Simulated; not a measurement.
All cells below were computed with r2SCAN (plane-wave PAW, no spin polarisation, atoms fixed as given).

**Question.** Rank them by pressure, from most stretched to most compressed.
A.
BaO (500 eV, 8×8×8 mesh on the cell that ran, as a rule the primitive one, fermi-dirac 0.1 eV)
```cif
data_structure
_symmetry_space_group_name_H-M 'Fm-3m'
_symmetry_Int_Tables_number 225
_cell_length_a 5.5447
_cell_length_b 5.5447
_cell_length_c 5.5447
_cell_angle_alpha 90.000
_cell_angle_beta 90.000
_cell_angle_gamma 90.000
_cell_volume 170.47
loop_
_atom_site_label
_atom_site_type_symbol
_atom_site_symmetry_multiplicity
_atom_site_Wyckoff_symbol
_atom_site_fract_x
_atom_site_fract_y
_atom_site_fract_z
_atom_site_occupancy
Ba1 Ba 4 a 0.00000 0.00000 0.00000 1
O1 O 4 b 0.50000 0.00000 0.00000 1
```
B.
LiBi (500 eV, 10×10×10 mesh on the cell that ran, as a rule the primitive one, fermi-dirac 0.1 eV)
Space group Pm-3m (No. 221). a = 3.545 Å, b = 3.545 Å, c = 3.545 Å, α = 90.00°, β = 90.00°, γ = 90.00°
```
atom  site  symmetry       x       y       z
  Bi    1a      m-3m  0.0000  0.0000  0.0000
  Li    1b      m-3m  0.5000  0.5000  0.5000
```
C.
CaSi2 (500 eV, 10×10×7 mesh on the cell that ran, as a rule the primitive one, fermi-dirac 0.1 eV)
```cif
data_structure
_symmetry_space_group_name_H-M 'P-3m1'
_symmetry_Int_Tables_number 164
_cell_length_a 3.9048
_cell_length_b 3.9048
_cell_length_c 5.2740
_cell_angle_alpha 90.000
_cell_angle_beta 90.000
_cell_angle_gamma 120.000
_cell_volume 69.64
loop_
_atom_site_label
_atom_site_type_symbol
_atom_site_symmetry_multiplicity
_atom_site_Wyckoff_symbol
_atom_site_fract_x
_atom_site_fract_y
_atom_site_fract_z
_atom_site_occupancy
Ca1 Ca 1 a 0.00000 0.00000 0.00000 1
Si1 Si 2 d 0.33333 0.66667 0.40000 1
```

**Answer.** C (-4.1 GPa), A (0.0 GPa), B (2.0 GPa).

Origins: LiBi, a known structure type with other elements, at an estimated volume; CaSi2, a database entry at a rescaled volume; BaO, a database entry at a rescaled volume.

Cost: 3 timed runs behind this (inputs of 2 to 3 atoms) needed 7.8 to 30 s of wall time each, on one thread (processor not recorded). The program was a development build.
